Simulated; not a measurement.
Input file:

```yaml
crystal:
  lattice:
    - [7.6671877233, 0.0, 0.0]
    - [0.0, 5.4215204318, 0.0]
    - [0.0, 0.0, 23.0767894882]
  atoms:
    - { symbol: Si, position: [0.25, 0.0, 0.404146283] }
    - { symbol: Si, position: [0.75, 0.0, 0.404146283] }
    - { symbol: Si, position: [0.5, 0.25, 0.404146283] }
    - { symbol: Si, position: [0.0, 0.25, 0.404146283] }
    - { symbol: Si, position: [0.5, 0.5, 0.4872079642] }
    - { symbol: Si, position: [0.0, 0.5, 0.4872079642] }
    - { symbol: Si, position: [0.75, 0.75, 0.4872079642] }
    - { symbol: Si, position: [0.25, 0.75, 0.4872079642] }
    - { symbol: Si, position: [0.75, 0.0, 0.5702696454] }
    - { symbol: Si, position: [0.25, 0.0, 0.5702696454] }
    - { symbol: Si, position: [0.0, 0.25, 0.5702696454] }
    - { symbol: Si, position: [0.5, 0.25, 0.5702696454] }
    - { symbol: Si, position: [0.0, 0.5, 0.6533313265] }
    - { symbol: Si, position: [0.5, 0.5, 0.6533313265] }
    - { symbol: Si, position: [0.25, 0.75, 0.6533313265] }
    - { symbol: Si, position: [0.75, 0.75, 0.6533313265] }
    - { symbol: F, position: [0.25, 0.827003232, 0.3466686735] }
    - { symbol: F, position: [0.75, 0.827003232, 0.3466686735] }
    - { symbol: F, position: [0.5, 0.422996768, 0.3466686735] }
    - { symbol: F, position: [0.0, 0.422996768, 0.3466686735] }
basis:
  ecutwfc: 420
kpoints:
  mp_grid: { grid: [2, 3, 1] }
hamiltonian:
  xc: pbe
  dispersion: d3bj
scf:
  occupations: { method: gaussian, width: 0.05 }
output:
  forces: true
  eigenvalues: true
  write_density: true
  write_potential: true
  elf: true
  volumetric_format: npy
relax:
  adjacent_minimum: "off"
  f_tol: 0.03
  max_steps: 70
  constraints: [{ sites: [0, 1, 2, 3, 4, 5, 6, 7] }]
efield:
  axis: 3
  dipole_correction: true
  ramp_width: 0.04
```

Command:
```bash
dft run input.yaml --threads 4 --pin off --max-ram 10240MiB --backend cpu --events-out ev --progress --plain --runs-dir out
```

All numbers below come from DFT PBE+D3(BJ), scalar-relativistic, plane waves, PAW.

Part of what the program printed, abridged:

```
Pseudopotentials: kind: paw
Pseudopotential: Si, paw, valence charge 4, recommended cutoff 420 eV (normal)
Pseudopotential: F, paw, valence charge 7, recommended cutoff 420 eV (normal)
Functional definition: PBE
Crystal: 20 atoms, lattice volume = 959.252 Å³
Basis set: ecut = 420 eV, 18763 PW (Γ), exchange–correlation on 108×80×320 points (8 copies of the dense FFT grid, shifted against one another)
Bands: 66, of which v1, the nominal top of the filled ones, is band 46 counted from 1 (45 counted from 0)
Symmetry: 8 space group operations
Space group: Pma2 (ITA 28), of the structure as read, at distance tolerance 9.9e-5 Å
k-points: 4 of 6
Initial density: superposition of atomic densities (neutral atoms: chi_scale 0, normalization atom), corrected by the library's trained network
Initial wavefunctions: pseudopotential atomic-orbital guess
Functional: x = pbe(κ = 0.804, μ = 0.21951497), c = pbe(β = 0.06672455)
SCF iter   1: F=—  HF=-13408.020635 eV  |F-HF|=—  |Δ(HF+E_count)|=         —  Δρ=2.67e-3  dr2=3.17e-1  ethr=1.77e-3  p=0.162 e·Å  D=3.06e-2 V/Å  ΔV_dip=-0.71 eV  dr2_dipole=1.38e-1  V_vac-E_F(+/−)=4.92/5.62 eV  ⟨swp⟩=8.5  Hψ=1509  notcnv=0  defer=25
efield: sawtooth ramp at fractional position 0.9800 (placed from the atoms, in the widest stretch of the axis that holds none; the zero of the levels goes with the place), width 0.0400; the density the first Hamiltonian is built on has a dipole p = 0.162 e·Å; the dipole correction subtracts the counter field D = 3.06e-2 V/Å, which shifts the + side's vacuum level by -0.71 eV against the − side's; the planar-averaged density in the ramp window peaks in size at 4.0e-6 e/Å³
SCF iter   2: F=—  HF=-13407.989709 eV  |F-HF|=—  |Δ(HF+E_count)|=   3.09e-2  Δρ=1.66e-3  dr2=1.61e-1  ethr=3.44e-4  p=0.290 e·Å  D=5.47e-2 V/Å  ΔV_dip=-1.26 eV  dr2_dipole=4.60e-2  V_vac-E_F(+/−)=4.97/6.23 eV  ⟨swp⟩=3.8  Hψ=514  notcnv=0  defer=49
SCF iter   3: F=—  HF=-13407.981879 eV  |F-HF|=—  |Δ(HF+E_count)|=   7.83e-3  Δρ=8.98e-4  dr2=9.51e-2  ethr=1.75e-4  p=0.277 e·Å  D=5.23e-2 V/Å  ΔV_dip=-1.21 eV  dr2_dipole=4.08e-2  V_vac-E_F(+/−)=4.98/6.19 eV  ⟨swp⟩=3.0  Hψ=390  notcnv=0  defer=49
SCF iter   4: F=—  HF=-13407.974157 eV  |F-HF|=—  |Δ(HF+E_count)|=   7.72e-3  Δρ=5.80e-4  dr2=2.36e-2  ethr=1.03e-4  p=0.321 e·Å  D=6.06e-2 V/Å  ΔV_dip=-1.40 eV  dr2_dipole=4.81e-3  V_vac-E_F(+/−)=4.99/6.39 eV  ⟨swp⟩=2.0  Hψ=252  notcnv=0  defer=49
SCF iter   5: F=—  HF=-13407.973029 eV  |F-HF|=—  |Δ(HF+E_count)|=   1.13e-3  Δρ=4.47e-4  dr2=8.30e-3  ethr=2.56e-5  p=0.314 e·Å  D=5.93e-2 V/Å  ΔV_dip=-1.37 eV  dr2_dipole=1.92e-3  V_vac-E_F(+/−)=4.99/6.35 eV  ⟨swp⟩=2.0  Hψ=360  notcnv=0  defer=49
SCF iter   6: F=—  HF=-13407.972356 eV  |F-HF|=—  |Δ(HF+E_count)|=   6.73e-4  Δρ=1.83e-4  dr2=2.23e-3  ethr=9.02e-6  p=0.318 e·Å  D=6.01e-2 V/Å  ΔV_dip=-1.39 eV  dr2_dipole=2.73e-4  V_vac-E_F(+/−)=4.98/6.36 eV  ⟨swp⟩=1.0  Hψ=264  notcnv=0  defer=49
SCF iter   7: F=—  HF=-13407.972417 eV  |F-HF|=—  |Δ(HF+E_count)|=   6.06e-5  Δρ=1.10e-4  dr2=6.69e-4  ethr=2.42e-6  p=0.320 e·Å  D=6.04e-2 V/Å  ΔV_dip=-1.39 eV  dr2_dipole=2.69e-5  V_vac-E_F(+/−)=4.97/6.36 eV  ⟨swp⟩=1.8  Hψ=221  notcnv=0  defer=49
SCF iter   8: F=—  HF=-13407.972368 eV  |F-HF|=—  |Δ(HF+E_count)|=   4.88e-5  Δρ=6.98e-5  dr2=1.98e-4  ethr=7.28e-7  p=0.322 e·Å  D=6.07e-2 V/Å  ΔV_dip=-1.40 eV  dr2_dipole=5.19e-6  V_vac-E_F(+/−)=4.97/6.37 eV  ⟨swp⟩=2.5  Hψ=377  notcnv=0  defer=49
SCF iter   9: F=—  HF=-13407.972351 eV  |F-HF|=—  |Δ(HF+E_count)|=   1.77e-5  Δρ=3.65e-5  dr2=4.15e-5  ethr=2.16e-7  p=0.321 e·Å  D=6.06e-2 V/Å  ΔV_dip=-1.40 eV  dr2_dipole=6.31e-6  V_vac-E_F(+/−)=4.96/6.36 eV  ⟨swp⟩=2.5  Hψ=327  notcnv=0  defer=49
SCF iter  10: F=-13407.972349 eV  HF=-13407.972351 eV  |F-HF|=1.65e-6  |Δ(HF+E_count)|=   3.54e-9  Δρ=1.38e-5  dr2=5.69e-6  ethr=2.45e-8  p=0.322 e·Å  D=6.07e-2 V/Å  ΔV_dip=-1.40 eV  dr2_dipole=1.63e-7  V_vac-E_F(+/−)=4.96/6.36 eV  ⟨swp⟩=28.0  Hψ=3273  notcnv=0
SCF 1 converged in 10 iterations: F = -13407.972349 eV  dr2 = 5.69e-6
relax step   1: F+E_penalty+E_count = -13407.97234891 eV  Δ(F+E_penalty+E_count) = +0.000e0 eV  max|allowed force component| = 7.132e-1 eV/Å  Δτ_max = 0.0000 Å  (10 SCF iters, dr2 threshold 2.25e-5 eV, accepted)
Initial density: handed on by an earlier stage of this run
Initial wavefunctions: those handed on with the density
SCF iter   1: F=—  HF=-13408.132848 eV  |F-HF|=—  |Δ(HF+E_count)|=         —  Δρ=2.53e-3  dr2=1.00e-1  ethr=1.05e-4  p=0.322 e·Å  D=6.07e-2 V/Å  ΔV_dip=-1.40 eV  dr2_dipole=6.07e-3  V_vac-E_F(+/−)=4.96/6.36 eV  ⟨swp⟩=1.5  Hψ=843  notcnv=0  defer=47
efield: sawtooth ramp at fractional position 0.9800 (handed on by an earlier solve), width 0.0400; the density the first Hamiltonian is built on has a dipole p = 0.322 e·Å; the dipole correction subtracts the counter field D = 6.07e-2 V/Å, which shifts the + side's vacuum level by -1.40 eV against the − side's; the planar-averaged density in the ramp window peaks in size at 9.9e-7 e/Å³
SCF iter   2: F=—  HF=-13408.120880 eV  |F-HF|=—  |Δ(HF+E_count)|=   1.20e-2  Δρ=1.59e-3  dr2=4.32e-2  ethr=1.05e-4  p=0.349 e·Å  D=6.59e-2 V/Å  ΔV_dip=-1.52 eV  dr2_dipole=8.27e-4  V_vac-E_F(+/−)=4.92/6.44 eV  ⟨swp⟩=3.0  Hψ=402  notcnv=0  defer=47
SCF iter   3: F=—  HF=-13408.111976 eV  |F-HF|=—  |Δ(HF+E_count)|=   8.90e-3  Δρ=2.91e-4  dr2=3.66e-3  ethr=4.69e-5  p=0.339 e·Å  D=6.39e-2 V/Å  ΔV_dip=-1.47 eV  dr2_dipole=3.01e-4  V_vac-E_F(+/−)=4.93/6.41 eV  ⟨swp⟩=2.2  Hψ=379  notcnv=0  defer=47
SCF iter   4: F=—  HF=-13408.111838 eV  |F-HF|=—  |Δ(HF+E_count)|=   1.38e-4  Δρ=1.45e-4  dr2=1.50e-3  ethr=3.98e-6  p=0.342 e·Å  D=6.45e-2 V/Å  ΔV_dip=-1.49 eV  dr2_dipole=1.82e-4  V_vac-E_F(+/−)=4.92/6.41 eV  ⟨swp⟩=2.2  Hψ=420  notcnv=0  defer=48
SCF iter   5: F=—  HF=-13408.111741 eV  |F-HF|=—  |Δ(HF+E_count)|=   9.68e-5  Δρ=9.91e-5  dr2=6.27e-4  ethr=1.64e-6  p=0.344 e·Å  D=6.48e-2 V/Å  ΔV_dip=-1.50 eV  dr2_dipole=1.09e-4  V_vac-E_F(+/−)=4.91/6.40 eV  ⟨swp⟩=2.0  Hψ=225  notcnv=0  defer=48
SCF iter   6: F=—  HF=-13408.111694 eV  |F-HF|=—  |Δ(HF+E_count)|=   4.69e-5  Δρ=5.67e-5  dr2=1.82e-4  ethr=6.81e-7  p=0.347 e·Å  D=6.55e-2 V/Å  ΔV_dip=-1.51 eV  dr2_dipole=4.16e-5  V_vac-E_F(+/−)=4.90/6.41 eV  ⟨swp⟩=2.0  Hψ=260  notcnv=0  defer=48
SCF iter   7: F=—  HF=-13408.111693 eV  |F-HF|=—  |Δ(HF+E_count)|=   1.06e-6  Δρ=3.49e-5  dr2=1.05e-4  ethr=1.98e-7  p=0.348 e·Å  D=6.56e-2 V/Å  ΔV_dip=-1.51 eV  dr2_dipole=3.19e-5  V_vac-E_F(+/−)=4.89/6.40 eV  ⟨swp⟩=1.5  Hψ=277  notcnv=0  defer=48
SCF iter   8: F=—  HF=-13408.111690 eV  |F-HF|=—  |Δ(HF+E_count)|=   3.25e-6  Δρ=2.22e-5  dr2=4.38e-5  ethr=1.14e-7  p=0.349 e·Å  D=6.58e-2 V/Å  ΔV_dip=-1.52 eV  dr2_dipole=1.22e-5  V_vac-E_F(+/−)=4.89/6.41 eV  ⟨swp⟩=1.2  Hψ=213  notcnv=0  defer=48
   ...
efield: sawtooth ramp at fractional position 0.9800 (handed on by an earlier solve), width 0.0400; the density the first Hamiltonian is built on has a dipole p = 0.338 e·Å; the dipole correction subtracts the counter field D = 6.37e-2 V/Å, which shifts the + side's vacuum level by -1.47 eV against the − side's; the planar-averaged density in the ramp window peaks in size at 9.0e-7 e/Å³
SCF iter   2: F=—  HF=-13408.239998 eV  |F-HF|=—  |Δ(HF+E_count)|=   1.91e-3  Δρ=4.66e-4  dr2=3.31e-3  ethr=1.63e-5  p=0.364 e·Å  D=6.86e-2 V/Å  ΔV_dip=-1.58 eV  dr2_dipole=8.86e-5  V_vac-E_F(+/−)=4.77/6.35 eV  ⟨swp⟩=2.0  Hψ=439  notcnv=0  defer=53
SCF iter   3: F=—  HF=-13408.239220 eV  |F-HF|=—  |Δ(HF+E_count)|=   7.77e-4  Δρ=1.68e-4  dr2=6.66e-4  ethr=3.59e-6  p=0.351 e·Å  D=6.63e-2 V/Å  ΔV_dip=-1.53 eV  dr2_dipole=2.03e-5  V_vac-E_F(+/−)=4.77/6.30 eV  ⟨swp⟩=2.0  Hψ=372  notcnv=0  defer=53
SCF iter   4: F=—  HF=-13408.239141 eV  |F-HF|=—  |Δ(HF+E_count)|=   7.88e-5  Δρ=6.01e-5  dr2=1.88e-4  ethr=7.24e-7  p=0.354 e·Å  D=6.68e-2 V/Å  ΔV_dip=-1.54 eV  dr2_dipole=3.73e-5  V_vac-E_F(+/−)=4.77/6.31 eV  ⟨swp⟩=2.0  Hψ=331  notcnv=0  defer=53
SCF iter   5: F=—  HF=-13408.239130 eV  |F-HF|=—  |Δ(HF+E_count)|=   1.10e-5  Δρ=3.47e-5  dr2=7.79e-5  ethr=2.04e-7  p=0.354 e·Å  D=6.68e-2 V/Å  ΔV_dip=-1.54 eV  dr2_dipole=1.95e-5  V_vac-E_F(+/−)=4.77/6.31 eV  ⟨swp⟩=2.0  Hψ=364  notcnv=0  defer=53
SCF iter   6: F=—  HF=-13408.239122 eV  |F-HF|=—  |Δ(HF+E_count)|=   7.92e-6  Δρ=1.86e-5  dr2=1.65e-5  ethr=8.47e-8  p=0.354 e·Å  D=6.68e-2 V/Å  ΔV_dip=-1.54 eV  dr2_dipole=5.53e-6  V_vac-E_F(+/−)=4.77/6.31 eV  ⟨swp⟩=2.8  Hψ=321  notcnv=0  defer=53
SCF iter   7: F=-13408.239122 eV  HF=-13408.239122 eV  |F-HF|=2.77e-7  |Δ(HF+E_count)|=   5.72e-7  Δρ=6.34e-6  dr2=1.06e-6  ethr=4.60e-9  p=0.353 e·Å  D=6.67e-2 V/Å  ΔV_dip=-1.54 eV  dr2_dipole=3.27e-7  V_vac-E_F(+/−)=4.77/6.31 eV  ⟨swp⟩=23.0  Hψ=2796  notcnv=0
SCF 5 converged in 7 iterations: F = -13408.239122 eV  dr2 = 1.06e-6
relax step   5: F+E_penalty+E_count = -13408.23912163 eV  Δ(F+E_penalty+E_count) = -7.339e-3 eV  max|allowed force component| = 4.312e-2 eV/Å  Δτ_max = 0.0264 Å  (7 SCF iters, dr2 threshold 4.23e-6 eV, accepted)
SCF iter   1: F=—  HF=-13408.240360 eV  |F-HF|=—  |Δ(HF+E_count)|=         —  Δρ=3.71e-4  dr2=2.32e-3  ethr=2.63e-5  p=0.353 e·Å  D=6.67e-2 V/Å  ΔV_dip=-1.54 eV  dr2_dipole=9.22e-5  V_vac-E_F(+/−)=4.76/6.29 eV  ⟨swp⟩=2.2  Hψ=528  notcnv=0  defer=53
efield: sawtooth ramp at fractional position 0.9800 (handed on by an earlier solve), width 0.0400; the density the first Hamiltonian is built on has a dipole p = 0.353 e·Å; the dipole correction subtracts the counter field D = 6.67e-2 V/Å, which shifts the + side's vacuum level by -1.54 eV against the − side's; the planar-averaged density in the ramp window peaks in size at 9.2e-7 e/Å³
SCF iter   2: F=—  HF=-13408.240016 eV  |F-HF|=—  |Δ(HF+E_count)|=   3.43e-4  Δρ=1.49e-4  dr2=4.33e-4  ethr=2.52e-6  p=0.351 e·Å  D=6.62e-2 V/Å  ΔV_dip=-1.53 eV  dr2_dipole=6.09e-6  V_vac-E_F(+/−)=4.76/6.29 eV  ⟨swp⟩=2.0  Hψ=426  notcnv=0  defer=53
SCF iter   3: F=—  HF=-13408.239975 eV  |F-HF|=—  |Δ(HF+E_count)|=   4.08e-5  Δρ=5.01e-5  dr2=1.08e-4  ethr=4.71e-7  p=0.352 e·Å  D=6.64e-2 V/Å  ΔV_dip=-1.53 eV  dr2_dipole=1.07e-5  V_vac-E_F(+/−)=4.76/6.29 eV  ⟨swp⟩=2.0  Hψ=367  notcnv=0  defer=53
SCF iter   4: F=—  HF=-13408.239965 eV  |F-HF|=—  |Δ(HF+E_count)|=   1.08e-5  Δρ=2.37e-5  dr2=3.79e-5  ethr=1.17e-7  p=0.352 e·Å  D=6.63e-2 V/Å  ΔV_dip=-1.53 eV  dr2_dipole=1.02e-5  V_vac-E_F(+/−)=4.76/6.29 eV  ⟨swp⟩=2.0  Hψ=269  notcnv=0  defer=53
SCF iter   5: F=—  HF=-13408.239923 eV  |F-HF|=—  |Δ(HF+E_count)|=   4.17e-5  Δρ=1.82e-5  dr2=1.23e-5  ethr=4.12e-8  p=0.352 e·Å  D=6.64e-2 V/Å  ΔV_dip=-1.53 eV  dr2_dipole=2.65e-6  V_vac-E_F(+/−)=4.76/6.29 eV  ⟨swp⟩=2.8  Hψ=374  notcnv=0  defer=53
SCF iter   6: F=—  HF=-13408.239921 eV  |F-HF|=—  |Δ(HF+E_count)|=   1.84e-6  Δρ=9.65e-6  dr2=2.36e-6  ethr=1.34e-8  p=0.352 e·Å  D=6.64e-2 V/Å  ΔV_dip=-1.53 eV  dr2_dipole=7.89e-7  V_vac-E_F(+/−)=4.76/6.29 eV  ⟨swp⟩=2.0  Hψ=338  notcnv=0  defer=53
SCF iter   7: F=—  HF=-13408.239921 eV  |F-HF|=—  |Δ(HF+E_count)|=   2.43e-7  Δρ=2.12e-6  dr2=1.51e-7  ethr=2.57e-9  p=0.352 e·Å  D=6.64e-2 V/Å  ΔV_dip=-1.53 eV  dr2_dipole=4.73e-8  V_vac-E_F(+/−)=4.76/6.29 eV  ⟨swp⟩=2.0  Hψ=339  notcnv=0  defer=53
SCF iter   8: F=-13408.239922 eV  HF=-13408.239922 eV  |F-HF|=2.92e-8  |Δ(HF+E_count)|=   1.88e-7  Δρ=5.97e-7  dr2=6.16e-9  ethr=1.09e-10  p=0.352 e·Å  D=6.64e-2 V/Å  ΔV_dip=-1.53 eV  dr2_dipole=1.56e-9  V_vac-E_F(+/−)=4.76/6.29 eV  ⟨swp⟩=19.8  Hψ=2327  notcnv=0
SCF 6 converged in 8 iterations: F = -13408.239922 eV  dr2 = 6.16e-9
relax step   6: F+E_penalty+E_count = -13408.23992161 eV  Δ(F+E_penalty+E_count) = -8.000e-4 eV  max|allowed force component| = 4.448e-3 eV/Å  Δτ_max = 0.0126 Å  (8 SCF iters, accepted)
WARN: The output density's exchange-correlation potential varies sharply where the density is thin. Do not read a vacuum level from v_tot or v_xc, or from such a field of the output density. On a cell that repeats whose density bears no net charge and no dipole along the vacuum's axis use v_es (v_loc + v_h of the components); under efield.dipole_correction with no amplitude use v_es + v_field, which holds any external_charges[].barrier, or the levels of the report's work_function block, which leave it out; under a non-zero efield.amplitude the vacuum is tilted and has no level; on a cell that repeats and bears such a dipole with no correction it is tilted too, and efield.dipole_correction wi ...
SCF converged after 8 iterations
Free energy (F): -13408.239922 eV
Harris-Foulkes:  -13408.239922 eV  (|F-HF|=2.92e-8)
Internal energy: -13408.224940 eV  (E = F + TS)
E sigma→0 (E₀):  -13408.232431 eV
Entropy (-TS):   -0.014981 eV (-0.749 meV/atom)
Fermi energy:    -1.260386 eV
Dipole field:    D = 0.066473 V/Å  (p = 0.352382 e·Å, saw-weighted, corrected)
Work function:   Φ+ = 4.7593 eV   Φ− = 6.2933 eV
Levels:          The Fermi level and band energies are counted from a zero that moves with the ramp; work functions are not
--- Per-component energies (eV) ---
  E_band       = -751.568567
  E_kinetic    = 1478.151276
  E_local      = -30118.582709  (includes V_loc(G=0)·N_el)
  E_nonlocal   = 709.266177
  E_hartree    = 14316.640792
  E_xc         = -1200.239575
  E_vxc        = -1153.939750  (∫ρ·V_xc dr)
  E_paw        = -9006.623214  (= ΣΔE_a)
  E_vpaw       = -303.807853  (= ΣTr[D̂ρ^β])
  E_aug_tail   = 0.008372  (compensation charges beyond the density's cutoff)
  E_efield     = 0.011712  (sawtooth field / dipole correction)
  E_vefield    = 4.061140  (∫n·V_field dr)
  E_ewald      = 10417.436853
  E_disp       = -4.294625  (pairwise vdW)
  E_smearing   = -0.014981  (= −TS)
--- Forces (eV/Å), atoms counted from 1 ---
  atom   1  Si     0.00000000     0.17425323    -0.08079082
  atom   2  Si     0.00000000     0.17425323    -0.08079082
  atom   3  Si     0.00000000    -0.17425323    -0.08079082
  atom   4  Si     0.00000000    -0.17425323    -0.08079082
  atom   5  Si     0.00000000     0.17543739     0.08119509
  atom   6  Si     0.00000000     0.17543739     0.08119509
  atom   7  Si     0.00000000    -0.17543739     0.08119509
  atom   8  Si     0.00000000    -0.17543739     0.08119509
  atom   9  Si     0.00000000    -0.00057884    -0.00365473
  atom  10  Si     0.00000000    -0.00057884    -0.00365473
  atom  11  Si     0.00000000     0.00057884    -0.00365473
  atom  12  Si     0.00000000     0.00057884    -0.00365473
  atom  13  Si     0.00000000     0.00318979     0.00444767
  atom  14  Si     0.00000000     0.00318979     0.00444767
  atom  15  Si     0.00000000    -0.00318979     0.00444767
  atom  16  Si     0.00000000    -0.00318979     0.00444767
  atom  17  F      0.00000000    -0.00026800    -0.00118282
  atom  18  F      0.00000000    -0.00026800    -0.00118282
  atom  19  F      0.00000000     0.00026800    -0.00118282
  atom  20  F      0.00000000     0.00026800    -0.00118282
--- Band table (eV) ---
  k-point 0: bands = ["-25.8825", "-25.7987", "-25.7987", "-25.7388", "-13.0861", "-11.8732", "-11.0405", "-11.0405", "-10.4555", "-9.9794", "-9.9794", "-9.5518", "-9.1042", "-8.6888", "-8.6888", "-8.4033", "-7.4862", "-7.4862", "-7.4372", "-7.2076", "-7.2076", "-7.0946", "-6.7936", "-6.7909", "-6.6023", "-6.6023", "-6.1905", "-6.0982", "-5.8358", "-5.8358", "-4.9111", "-4.9111", "-4.8287", "-4.6390", "-4.0786", "-4.0296", "-4.0296", "-3.9373", "-3.3336", "-3.3336", "-3.0364", "-2.8599", "-2.0794", "-1.5652", "-1.5652", "-1.5237", "-1.4449", "-0.4929", "-0.2246", "0.2257", "0.2257", "0.5469", "0.6153", "0.8649", "0.8649", "1.5322", "1.6519", "1.6520", "1.8693", "1.8732", "1.8732", "2.9401",  ...
  k-point 1: bands = ["-25.8554", "-25.7985", "-25.7985", "-25.7664", "-12.6169", "-11.5343", "-11.2647", "-10.8396", "-10.8396", "-10.7864", "-9.8722", "-9.8722", "-8.8513", "-8.7552", "-8.7552", "-8.1585", "-8.1585", "-7.8619", "-7.3153", "-7.3153", "-7.3067", "-6.9479", "-6.6505", "-6.6135", "-6.6135", "-6.5646", "-6.3512", "-6.2012", "-6.0976", "-6.0976", "-5.2838", "-4.4425", "-4.4425", "-4.1032", "-4.1032", "-3.7133", "-3.6844", "-3.3815", "-3.1030", "-3.0824", "-3.0824", "-2.8475", "-2.6477", "-1.9605", "-1.4138", "-1.2365", "-1.2365", "-0.7712", "0.0344", "0.5508", "0.8396", "0.8396", "0.8602", "1.0466", "1.2980", "1.2980", "1.4487", "2.1448", "2.5402", "2.6909", "2.6972", "2.6972",  ...
  k-point 2: bands = ["-25.8555", "-25.8555", "-25.7538", "-25.7538", "-12.5447", "-12.5447", "-11.3566", "-11.3566", "-9.9642", "-9.9642", "-9.4288", "-9.4288", "-8.9989", "-8.9989", "-8.7154", "-8.7154", "-7.3661", "-7.3661", "-7.2709", "-7.2709", "-6.9691", "-6.9691", "-6.9406", "-6.9406", "-6.3074", "-6.3074", "-6.2901", "-6.2901", "-5.4608", "-5.4608", "-4.9721", "-4.9721", "-4.4419", "-4.4419", "-4.2910", "-4.2910", "-4.2752", "-4.2752", "-3.9165", "-3.9165", "-3.0181", "-3.0181", "-3.0160", "-3.0160", "-1.8931", "-1.8931", "-0.3761", "-0.3761", "0.0595", "0.0595", "0.5936", "0.5936", "1.8405", "1.8405", "2.1901", "2.1901", "2.3105", "2.3105", "2.6848", "2.6848", "2.7235", "2.7235", "2 ...
  k-point 3: bands = ["-25.8362", "-25.8362", "-25.7732", "-25.7732", "-12.0991", "-12.0991", "-11.0427", "-11.0427", "-10.8479", "-10.8479", "-10.3089", "-10.3089", "-8.9143", "-8.9143", "-7.8565", "-7.8565", "-7.5123", "-7.5123", "-7.2231", "-7.2231", "-7.0050", "-7.0050", "-6.6374", "-6.6374", "-6.3568", "-6.3568", "-6.2490", "-6.2490", "-5.9667", "-5.9667", "-5.2171", "-5.2171", "-4.8672", "-4.8672", "-4.5211", "-4.5211", "-3.8270", "-3.8270", "-3.2926", "-3.2926", "-3.0391", "-3.0391", "-2.6729", "-2.6729", "-1.4302", "-1.4302", "-0.8422", "-0.8422", "0.8973", "0.8973", "1.3872", "1.3872", "1.6333", "1.6333", "1.7813", "1.7813", "2.3667", "2.3667", "3.1158", "3.1158", "3.2338", "3.2338" ...
--- Relaxed structure (6 steps of the walk, 6 accepted, 0 SCFs on fresh bases) ---
  F+E_penalty+E_count = -13408.23992161 eV   max|allowed force component| = 4.448e-3 eV/Å
  atoms:
    - { symbol: Si, position: [0.25, 0.0, 0.40414628] }
    - { symbol: Si, position: [0.75, 0.0, 0.40414628] }
    - { symbol: Si, position: [0.5, 0.25, 0.40414628] }
    - { symbol: Si, position: [0.0, 0.25, 0.40414628] }
    - { symbol: Si, position: [0.5, 0.5, 0.48720796] }
    - { symbol: Si, position: [0.0, 0.5, 0.48720796] }
    - { symbol: Si, position: [0.75, 0.74999999, 0.48720796] }
    - { symbol: Si, position: [0.25, 0.74999999, 0.48720796] }
    - { symbol: Si, position: [0.75, 0.00808083, 0.56876881] }
    - { symbol: Si, position: [0.25, 0.00808083, 0.56876881] }
    - { symbol: Si, position: [0.0, 0.24191916, 0.56876881] }
    - { symbol: Si, position: [0.5, 0.24191916, 0.56876881] }
    - { symbol: Si, position: [0.0, 0.51616228, 0.64376177] }
    - { symbol: Si, position: [0.5, 0.51616228, 0.64376177] }
    - { symbol: Si, position: [0.25, 0.73383771, 0.64376177] }
    - { symbol: Si, position: [0.75, 0.73383771, 0.64376177] }
    - { symbol: F, position: [0.25, 0.82901221, 0.34663028] }
    - { symbol: F, position: [0.75, 0.82901221, 0.34663028] }
    - { symbol: F, position: [0.5, 0.42098778, 0.34663028] }
    - { symbol: F, position: [0.0, 0.42098778, 0.34663028] }
```

The relaxation met its thresholds.

The run took 37 s on 4 threads of Intel(R) Xeon(R) Platinum 8488C (Sapphire Rapids) (shared host), peak memory 1.4 GiB.

Spin polarisation was left out, and a magnetic state may lie lower.